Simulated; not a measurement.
**CoPdO₂: one atom moved along a line**

Theory: DFT PBEsol, scalar-relativistic, plane waves, PAW. Settings: plane waves to 420 eV, k-mesh 18×18×18 (Γ-centred), Gaussian smearing 0.15 eV. No spin polarisation. A magnetic state may lie lower. Energies are free energies at this smearing, counted from the undisturbed cell; pressure is positive in compression.

Zero of the scan (relaxed at this level; it needn't be the usual structure):

```yaml
crystal:
  lattice:
    - [1.40747, 0.81260, 5.87416]
    - [-1.40747, 0.81260, 5.87416]
    - [0.00000, -1.62520, 5.87416]
  atoms:
    - { symbol: Co, position: [0.50000, 0.50000, 0.50000] }
    - { symbol: Pd, position: [0.00000, 0.00000, 0.00000] }
    - { symbol: O, position: [0.11257, 0.11257, 0.11257] }
    - { symbol: O, position: [0.88743, 0.88743, 0.88743] }
```

Atom 1 (Co) is moved by x along the Cartesian unit vector (0.000, -0.863, -0.506); the cell and all other atoms stay fixed. The cell is metallic on the mesh throughout.

| x (Å) | ΔE (meV/cell) |
| --- | --- |
| -0.2000 | 571.9 |
| -0.1000 | 139.1 |
| 0.0000 | 0.0 |
| 0.1500 | 316.6 |

Problem. Predict the pressure (GPa) at each point.

Solution.
```csv
x (Å),pressure (GPa)
-0.2000,5.9
-0.1000,1.4
0.0000,0.0
0.1500,3.2
```

Cost: 4 runs of about 3.8 core-minutes in all, on Intel Xeon 6975P-C (Granite Rapids) (shared hosts).